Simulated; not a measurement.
**CdTe: a sublattice moved along a line**

Level of theory: DFT r2SCAN, scalar-relativistic, plane waves, PAW. Cutoff 500 eV, Γ-centred 8×8×8 k-points, Gaussian smearing of 0.05 eV. No spin polarisation. Energies are free energies at this smearing, counted from the undisturbed cell; pressure is positive in compression.

The starting cell (relaxed at this level):

```
Cd Te
1.0
     0.00000    3.27790    3.27790
     3.27790    0.00000    3.27790
     3.27790    3.27790    0.00000
Cd Te
1 1
Direct
  0.00000 0.00000 0.00000
  0.75000 0.75000 0.75000
```

Every Te atom is moved by x along the Cartesian unit vector (0.707, 0.707, 0.000); the cell and all other atoms stay fixed.

| x (Å) | ΔE (meV/cell) |
| --- | --- |
| -0.1000 | 20.5 |
| -0.0500 | 5.1 |
| 0.0000 | 0.0 |
| 0.0250 | 1.3 |
| 0.0750 | 11.5 |

Cost: 5 of the runs behind this (r2SCAN single point) took 4.5 to 80 s of wall time each (median 75 s), on 1 to 2 threads of Arm Neoverse V2 or Intel Xeon at 2.5 GHz (Skylake/Cascade Lake). Shared hosts; development build.
